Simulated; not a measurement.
# Cu2O with Cs replacing Cu: field gradients at two levels of theory

Cell: a supercell of Cu2O (cuprite type, Pn-3m) built from an entry of the Crystallography Open Database (COD), with the ions relaxed around the defect (PBE).

```
CELL_PARAMETERS angstrom
8.52000 0.00000 0.00000
0.00000 8.52000 0.00000
0.00000 0.00000 8.52000
ATOMIC_POSITIONS crystal
Cs 0.12500 0.12500 0.12500
Cu 0.12500 0.12500 0.62500
Cu 0.12500 0.62500 0.12500
Cu 0.12500 0.62500 0.62500
Cu 0.62500 0.12500 0.12500
Cu 0.62500 0.12500 0.62500
Cu 0.62500 0.62500 0.12500
Cu 0.62500 0.62500 0.62500
Cu 0.15244 0.40551 0.40551
Cu 0.12500 0.39668 0.85332
Cu 0.12500 0.85332 0.39668
Cu 0.09756 0.84449 0.84449
Cu 0.63569 0.37993 0.37993
Cu 0.62500 0.37514 0.87486
Cu 0.62500 0.87486 0.37514
Cu 0.61431 0.87007 0.87007
Cu 0.40551 0.40551 0.15244
Cu 0.37993 0.37993 0.63569
Cu 0.39668 0.85332 0.12500
Cu 0.37514 0.87486 0.62500
Cu 0.85332 0.39668 0.12500
Cu 0.87486 0.37514 0.62500
Cu 0.84449 0.84449 0.09756
Cu 0.87007 0.87007 0.61431
Cu 0.40551 0.15244 0.40551
Cu 0.39668 0.12500 0.85332
Cu 0.37993 0.63569 0.37993
Cu 0.37514 0.62500 0.87486
Cu 0.85332 0.12500 0.39668
Cu 0.84449 0.09756 0.84449
Cu 0.87486 0.62500 0.37514
Cu 0.87007 0.61431 0.87007
O 0.94917 0.94917 0.94917
O 0.00067 0.00067 0.49696
O 0.00067 0.49696 0.00067
O 0.99323 0.50458 0.50458
O 0.49696 0.00067 0.00067
O 0.50458 0.99323 0.50458
O 0.50458 0.50458 0.99323
O 0.50267 0.50267 0.50267
O 0.30083 0.30083 0.30083
O 0.24933 0.24933 0.75304
O 0.24933 0.75304 0.24933
O 0.25677 0.74542 0.74542
O 0.75304 0.24933 0.24933
O 0.74542 0.25677 0.74542
O 0.74542 0.74542 0.25677
O 0.74733 0.74733 0.74733
```

Sites (sets of like atoms) are named by element and the number of their first atom in this list.

First run. All values are calculated (DFT, PBE, plane waves and PAW, scalar-relativistic, 420 eV cutoff, Γ-centred 2×2×2 k-points, Fermi–Dirac smearing 0.01 eV), not measured.

```
site  atom  V_zz (10²¹ V/m²)     η
  Cs     1             -31.8  0.00
 Cu2     2             -5.37  0.28
 Cu4     4             -5.14  0.32
 Cu8     8             -6.56  0.00
 Cu9     9             -7.00  0.17
Cu10    10             -5.54  0.24
Cu13    13             -5.36  0.41
Cu14    14             -6.26  0.06
 O33    33             -9.00  0.00
 O34    34             -2.97  0.32
 O36    36             -1.65  0.48
 O40    40             -1.53  0.00
```

Second run. The same atoms and settings, except that the functional is r2SCAN and the cutoff is 500 eV.

Question: What does the second run give?

Answer: 

```
site  atom   V_zz     η  change of V_zz
  Cs     1  -32.9  0.00           -1.11
 Cu2     2  -7.90  0.19           -2.53
 Cu4     4  -7.56  0.21           -2.42
 Cu8     8  -9.26  0.00           -2.70
 Cu9     9  -9.68  0.11           -2.68
Cu10    10  -8.12  0.17           -2.58
Cu13    13  -7.79  0.29           -2.43
Cu14    14  -8.80  0.04           -2.54
 O33    33  -9.15  0.00           -0.15
 O34    34  -2.96  0.31           +0.01
 O36    36  -1.63  0.48           +0.02
 O40    40  -1.60  0.00           -0.07
```

The largest change of V_zz is on Cu8, from -6.56 to -9.26. In per cent, |V_zz| changes by +3 on Cs, +38 to +47 on Cu, -1 to +5 on O (all sites that start above 0.5).

The defect repeats with the cell of 48 atoms, so it feels its images: sites between two images don't show the values beside a lone defect, and zeros or small values of η there can come from the images' arrangement. Cu carries a gradient in the pure host already, so the values there aren't the defect's effect alone. The relaxation keeps the site symmetry -3m of the start, so the impurity can't leave its site, and an angle of 180° at it is imposed, not found; a start off the site could end lower. Semilocal functionals underestimate gradients at Cu(I) with two or three neighbours, in Cu₂O by a fifth to nearly a half. Without spin–orbit coupling (the program notes it for Cs) the gradients can shift by some per cent, and by up to a factor of two, as the program warns.
For the first run: The cell keeps the host's lattice, where the PBE pressure is 8 GPa.

Time and hardware: of two timed runs behind this (inputs of 48 atoms), the shorter took 81 s of wall time and the longer 5.2 min, on 4 threads of Arm Neoverse V2. Launch command: `dft run input.yaml --threads 4 --pin off --max-ram 8192MiB --backend cpu --events-out ev --progress --plain --runs-dir out`. The machines were shared with other jobs. The program was a development build.
